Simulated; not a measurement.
Crystal: MgTe.

```
Te Mg
1.0
     0.00000    2.97240    2.97240
     2.97240    0.00000    2.97240
     2.97240    2.97240    0.00000
Te Mg
1 1
Cartesian
  2.9724 2.9724 2.9724
  0.0000 0.0000 0.0000
```

The cell comes from a database or a generator and needn't be the stable form of this composition.

Base run:

```yaml
Program: an electronic-structure code
Functional: PBE
Potentials_or_basis: built-in PAW
Cutoff: "420 eV (not typed: the program's choice for these potentials)"
k_mesh: 8 × 8 × 8
Occupations: gaussian, width 0.029 eV
Spin: no spin polarisation
```

Its results: band gap on the k mesh 0.46 eV, indirect (least direct gap 2.20 eV).

Task: The run is repeated on the same cell with these changes: functional from PBE to LDA; occupations from gaussian, width 0.029 eV to fixed. What comes out?

Result: Band gap on the k mesh 0.36 eV, indirect (least direct gap 2.01 eV).

Caveats: spin-orbit coupling is left out, which moves the levels of the heavy elements; the gap is small at this level, which inflates the dielectric constant (some runs).

A k mesh can miss the band edges.

Run times: of two timed runs behind this (inputs of 2 atoms), the shorter took 0.94 s of wall time and the longer 24 s, on 2 threads of Arm Neoverse V1. Among them: PBE single point, 0.94 s. The hosts were shared, so the times are rough. The program was a development build.
